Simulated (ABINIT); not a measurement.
Crystal: SiC (Moissanite 3C).

```
Si C
1.0
     0.00000    2.17900    2.17900
     2.17900    0.00000    2.17900
     2.17900    2.17900    0.00000
Si C
1 1
Direct
  0.00000 0.00000 0.00000
  0.75000 0.75000 0.75000
```

Program: ABINIT 10.8.3 (patched build). Alike in all runs: task band structure; no spin polarisation; cell as given; k mesh 10 × 10 × 10; smearing fermi-dirac 0.05 eV.

Order these runs on this cell by their pressure, lowest first.
A. level RPBE; potentials or basis JTH PAW PBE v2.0; cutoff (eV) 544; fine-grid cutoff 1088.46 eV
B. level LDA; potentials or basis JTH PAW LDA v2.0; cutoff (eV) 544; fine-grid cutoff 1088.46 eV
C. level PBEsol; potentials or basis JTH PAW PBE v2.0; cutoff (eV) 544; fine-grid cutoff 1088.46 eV
D. level HLE16; potentials or basis JTH PAW PBE v2.0; cutoff (eV) 544; fine-grid cutoff 1088.46 eV
E. level r2SCAN; potentials or basis SPMS NC PBE v1.0; cutoff (eV) 1088

D (-43.2 GPa), B (-4.7 GPa), C (-0.6 GPa), E (3.6 GPa), A (5.7 GPa).

Caveats: the potentials were made for another functional, which shifts forces and pressure (some runs); the PAW data sets were made with another functional, which shifts forces and pressure a little (some runs); a meta-GGA on potentials with a model core is unreliable (some runs); the cell as given lies far from equilibrium (some runs); the potentials were made for a functional far from this one (some runs); so large a pressure means that the cell lies far from this level's equilibrium, or that cutoff or potentials fall short (some runs).

Wall-clock times with 2 atoms in the input: RPBE band structure, 14 s; LDA band structure, 23 s; PBEsol band structure, 25 s; HLE16 band structure, 29 s; r2SCAN band structure, 4.5 min. They ran on one thread of AMD EPYC 9R45 (Zen 5) or Arm Neoverse V2. Launch command: `abinit run.abi > log 2>&1`. This isn't a like-for-like benchmark. The hosts were shared with other jobs, which can slow a run.
